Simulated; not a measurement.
## Field gradients of SnO2 from run to run

Cell of run 1: a computed structure from the Materials Project (it need not be an observed phase).

Space group Pnma (No. 62); a = 9.3347, b = 3.2246, c = 11.3536 Å.

```csv
site,Wyckoff,site symmetry,x,y,z
Sn1,4c,.m.,0.4126,0.7500,0.6027
Sn5,4c,.m.,0.5524,0.2500,0.8830
O9,4c,.m.,0.9210,0.7500,0.5712
O13,4c,.m.,0.0336,0.7500,0.2139
O17,4c,.m.,0.6157,0.7500,0.5131
O21,4c,.m.,0.8046,0.2500,0.3522
```

One atom of each set is listed.

All runs are DFT with the program (plane waves and PAW, scalar-relativistic unless spin–orbit coupling is named, Γ-centred meshes, Fermi–Dirac smearing where given) in this cell.

Run 1: PBE, gradients read without the response of the cores, atoms as given; 420 eV, 3×6×2 k-points, smearing 0.02 eV.
Run 2: r2SCAN, gradients read without the response of the cores, atoms as given; 500 eV, 3×6×2 k-points, smearing 0.02 eV.
Run 3: LDA, gradients read without the response of the cores, atoms as given; 420 eV, 3×6×2 k-points, smearing 0.02 eV; the PAW files are those made for PBE.

| run | Sn1 V_zz (η) | Sn5 V_zz (η) | O13 V_zz (η) | O21 V_zz (η) |
| --- | --- | --- | --- | --- |
| 1 | -6.00 (0.87) | -6.19 (0.80) | -11.86 (0.09) | -11.08 (0.08) |
| 2 | ? | ? | ? | ? |
| 3 | -5.98 (0.88) | -6.18 (0.80) | -11.84 (0.08) | -11.09 (0.07) |

V_zz in 10²¹ V/m²; 4 of the 6 sets of like atoms are followed.

Problem. Estimate the row of run 2.

Solution. Sn1: -5.82 (0.84); Sn5: -5.97 (0.79); O13: -11.63 (0.08); O21: -10.87 (0.07). It lies nearest to run 1, from whose tensors on these sites it differs by 0.27 at most (largest principal value of the difference, on Sn1).

Without spin–orbit coupling (the program notes it for Sn) the gradients can shift by some per cent, and by up to a factor of two, as the program warns. Without spin–orbit coupling (the program notes it for Sn) the gradients can shift by some per cent, and by up to a factor of two, as the program warns. In runs 2, 3 the atoms aren't at the calculated equilibrium (largest force 0.53, 0.57 eV/Å). The cell isn't the equilibrium one in runs 2, 3 (calculated pressure -7, -9 GPa), and the entry's cell may itself be off.

Timing: 3 timed runs behind this (inputs of 24 atoms) took 41 to 86 s of wall time each, on one thread of Intel Xeon Platinum 8488C (Sapphire Rapids). Launch command: `dft run input.yaml --threads 1 --pin off --max-ram 3072MiB --backend cpu --events-out ev --progress --plain --runs-dir out`. The hosts were shared, and the program was a development build.
